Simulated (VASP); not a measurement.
# SnSe₂: binding of layers in the RPA

SnSe₂, P-3m1 (no. 164), 3 atoms in the cell. PBE, RPA total energies; PAW potentials Sn_d_GW, Se_GW (PBE set).

## Input

INCAR.step1:
```
ISMEAR = 0
SIGMA = 0.05
EDIFF = 1E-8
PREC = Accurate
LASPH = T
LREAL = F
LCHARG = F
ENCUT = 300
GGA = PE
LWAVE = T
ALGO = Normal
KPAR = 8
```

INCAR.step2:
```
ISMEAR = 0
SIGMA = 0.05
EDIFF = 1E-8
PREC = Accurate
LASPH = T
LREAL = F
LCHARG = F
ENCUT = 300
GGA = PE
ALGO = Eigenval
NELM = 1
LWAVE = F
PRECFOCK = Fast
LHFCALC = T
AEXX = 1.0
ALDAC = 0.0
AGGAC = 0.0
KPAR = 8
```

INCAR.step3:
```
ISMEAR = 0
SIGMA = 0.05
EDIFF = 1E-8
PREC = Accurate
LASPH = T
LREAL = F
LCHARG = F
ENCUT = 300
GGA = PE
ALGO = ACFDT
NOMEGA = 8
LWAVE = F
PRECFOCK = Fast
ESF_SPLINES = T
```

KPOINTS.step1:
```
k-points
0
Gamma
  8 8 3
```

KPOINTS.step3:
```
k-points
0
Gamma
  4 4 2
```

POSCAR.step1:
```
SnSe2
1.0
    3.8110000000      0.0000000000      0.0000000000
   -1.9055000000      3.3004228138      0.0000000000
    0.0000000000      0.0000000000      5.8860000000
Sn Se
1 2
Direct
    0.0000000000      0.0000000000      0.0000000000
    0.6666666667      0.3333333333      0.7404240571
    0.3333333333      0.6666666667      0.2595759429
```

POSCAR.step4:
```
SnSe2
1.0
    3.8110000000      0.0000000000      0.0000000000
   -1.9055000000      3.3004228138      0.0000000000
    0.0000000000      0.0000000000      6.0360000000
Sn Se
1 2
Direct
    0.0000000000      0.0000000000      0.0000000000
    0.6666666667      0.3333333333      0.7468747515
    0.3333333333      0.6666666667      0.2531252485
```

POSCAR.step7:
```
SnSe2
1.0
    3.8110000000      0.0000000000      0.0000000000
   -1.9055000000      3.3004228138      0.0000000000
    0.0000000000      0.0000000000      6.1860000000
Sn Se
1 2
Direct
    0.0000000000      0.0000000000      0.0000000000
    0.6666666667      0.3333333333      0.7530126091
    0.3333333333      0.6666666667      0.2469873909
```

POSCAR.step10:
```
SnSe2
1.0
    3.8110000000      0.0000000000      0.0000000000
   -1.9055000000      3.3004228138      0.0000000000
    0.0000000000      0.0000000000      6.3860000000
Sn Se
1 2
Direct
    0.0000000000      0.0000000000      0.0000000000
    0.6666666667      0.3333333333      0.7607478860
    0.3333333333      0.6666666667      0.2392521140
```

POSCAR.step13:
```
SnSe2
1.0
    3.8110000000      0.0000000000      0.0000000000
   -1.9055000000      3.3004228138      0.0000000000
    0.0000000000      0.0000000000      6.7360000000
Sn Se
1 2
Direct
    0.0000000000      0.0000000000      0.0000000000
    0.6666666667      0.3333333333      0.7731793349
    0.3333333333      0.6666666667      0.2268206651
```

POSCAR.step16:
```
SnSe2
1.0
    3.8110000000      0.0000000000      0.0000000000
   -1.9055000000      3.3004228138      0.0000000000
    0.0000000000      0.0000000000      7.3360000000
Sn Se
1 2
Direct
    0.0000000000      0.0000000000      0.0000000000
    0.6666666667      0.3333333333      0.7917306434
    0.3333333333      0.6666666667      0.2082693566
```

POSCAR.step19:
```
SnSe2
1.0
    3.8110000000      0.0000000000      0.0000000000
   -1.9055000000      3.3004228138      0.0000000000
    0.0000000000      0.0000000000      8.3360000000
Sn Se
1 2
Direct
    0.0000000000      0.0000000000      0.0000000000
    0.6666666667      0.3333333333      0.8167149712
    0.3333333333      0.6666666667      0.1832850288
```

Commands (each step's output is kept before the next begins):
```
cat potpaw_PBE.64/Sn_d_GW/POTCAR potpaw_PBE.64/Se_GW/POTCAR > POTCAR
cp INCAR.step1 INCAR
cp KPOINTS.step1 KPOINTS
cp POSCAR.step1 POSCAR
mpirun -np 8 vasp_std > vasp.out
cp INCAR.step2 INCAR
mpirun -np 8 vasp_std > vasp.out
rm WAVECAR CHG
cp INCAR.step3 INCAR
cp KPOINTS.step3 KPOINTS
mpirun -np 8 vasp_std > vasp.out
rm WAVECAR CHG
cp INCAR.step1 INCAR
cp KPOINTS.step1 KPOINTS
cp POSCAR.step4 POSCAR
mpirun -np 8 vasp_std > vasp.out
cp INCAR.step2 INCAR
mpirun -np 8 vasp_std > vasp.out
rm WAVECAR CHG
cp INCAR.step3 INCAR
cp KPOINTS.step3 KPOINTS
mpirun -np 8 vasp_std > vasp.out
rm WAVECAR CHG
cp INCAR.step1 INCAR
cp KPOINTS.step1 KPOINTS
cp POSCAR.step7 POSCAR
mpirun -np 8 vasp_std > vasp.out
cp INCAR.step2 INCAR
mpirun -np 8 vasp_std > vasp.out
rm WAVECAR CHG
cp INCAR.step3 INCAR
cp KPOINTS.step3 KPOINTS
mpirun -np 8 vasp_std > vasp.out
rm WAVECAR CHG
cp INCAR.step1 INCAR
cp KPOINTS.step1 KPOINTS
cp POSCAR.step10 POSCAR
mpirun -np 8 vasp_std > vasp.out
cp INCAR.step2 INCAR
mpirun -np 8 vasp_std > vasp.out
rm WAVECAR CHG
cp INCAR.step3 INCAR
cp KPOINTS.step3 KPOINTS
mpirun -np 8 vasp_std > vasp.out
rm WAVECAR CHG
cp INCAR.step1 INCAR
cp KPOINTS.step1 KPOINTS
cp POSCAR.step13 POSCAR
mpirun -np 8 vasp_std > vasp.out
cp INCAR.step2 INCAR
mpirun -np 8 vasp_std > vasp.out
rm WAVECAR CHG
cp INCAR.step3 INCAR
cp KPOINTS.step3 KPOINTS
mpirun -np 8 vasp_std > vasp.out
rm WAVECAR CHG
cp INCAR.step1 INCAR
cp KPOINTS.step1 KPOINTS
cp POSCAR.step16 POSCAR
mpirun -np 8 vasp_std > vasp.out
cp INCAR.step2 INCAR
mpirun -np 8 vasp_std > vasp.out
rm WAVECAR CHG
cp INCAR.step3 INCAR
cp KPOINTS.step3 KPOINTS
mpirun -np 8 vasp_std > vasp.out
rm WAVECAR CHG
cp INCAR.step1 INCAR
cp KPOINTS.step1 KPOINTS
cp POSCAR.step19 POSCAR
mpirun -np 8 vasp_std > vasp.out
cp INCAR.step2 INCAR
mpirun -np 8 vasp_std > vasp.out
rm WAVECAR CHG
cp INCAR.step3 INCAR
cp KPOINTS.step3 KPOINTS
mpirun -np 8 vasp_std > vasp.out
```

## Result

- RPA: depth below the longest distance (meV/atom): 64
- PBE: depth below the longest distance (meV/atom): 2

Energy from the last point (meV/atom) against distance:

| A, gap between atomic planes | PBE | Exact exchange, no correlation | RPA |
|---|---|---|---|
| 2.83 | 28.4 | 124.2 | -64.2 |
| 2.98 | 17.3 | 90.6 | -64.4 |
| 3.13 | 9.7 | 65.3 | -62.8 |
| 3.33 | 3.7 | 41.5 | -56.1 |
| 3.68 | -0.8 | 17.6 | -40.3 |
| 4.28 | -1.5 | 3.1 | -21.4 |
| 5.28 | 0 | 0 | 0 |

Distance at the minimum: RPA 2.9 Å, PBE 4.0 Å.

Limits: The depth is counted from 5.3 Å, where layers still attract each other, so it's less than the full binding energy; the mesh of the correlation step is only 4×4×2.

VASP 6.6.1 took 4813 s on 8 cores (Intel Xeon 6975P-C (Granite Rapids)), a shared host.
